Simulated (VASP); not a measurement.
# What a denser k mesh costs: band gap

VASP 6.6.1. In each row only this setting changes. Both runs of a row used the same kind of processor and as many cores (4) on a shared host; rows can differ in both.

| Material | Functional | Atoms | k mesh, loosest | Irreducible k points | Time (s) | k mesh, tightest | Irreducible k points | Time (s) | Ratio |
|---|---|---|---|---|---|---|---|---|---|
| GaAs (F-43m) | Becke-Johnson (c = 1) | 2 | 4 × 4 × 4 | 8 | 18 | 10 × 10 × 10 | 47 | 26 | 1.5 |
| BN (P6_3/mmc) | TB-mBJ | 4 | 4 × 4 × 2 | 8 | 13 | 14 × 14 × 6 | 96 | 30 | 2.3 |
| PbSe (Fm-3m) | TB-mBJ | 2 | 4 × 4 × 4 | 8 | 32 | 10 × 10 × 10 | 47 | 42 | 1.3 |
| SrO (Fm-3m) | TB-mBJ | 2 | 4 × 4 × 4 | 8 | 31 | 10 × 10 × 10 | 47 | 49 | 1.6 |
| HfO₂ (Fm-3m) | mBJ (alpha 0.488, beta 0.5, e 1) | 3 | 4 × 4 × 4 | 8 | 35 | 10 × 10 × 10 | 47 | 59 | 1.7 |
| CdS (P6_3mc) | mBJ (alpha 0.488, beta 0.5, e 1) | 4 | 3 × 3 × 2 | 6 | 39 | 8 × 8 × 5 | 30 | 60 | 1.5 |
| KF (Fm-3m) | TB-mBJ | 2 | 4 × 4 × 4 | 8 | 37 | 10 × 10 × 10 | 47 | 74 | 2.0 |
| SnO₂ (P4_2/mnm) | TB-mBJ | 6 | 2 × 2 × 4 | 9 | 33 | 8 × 8 × 10 | 90 | ? | ? |
| Bi₂Se₃ (R-3m) | mBJ (alpha 0.488, beta 0.5, e 1) | 5 | 3 × 3 × 3 | 6 | 132 | 9 × 9 × 9 | 85 | 436 | 3.3 |

About how long would the open run take?

It took 88 s, 2.7 times the time of the loosest run.

The tightest run takes 1.3 to 3.3 times as long as the loosest, 1.7 times in the median. These times include fixed costs, such as the start and steps that the setting doesn't touch.
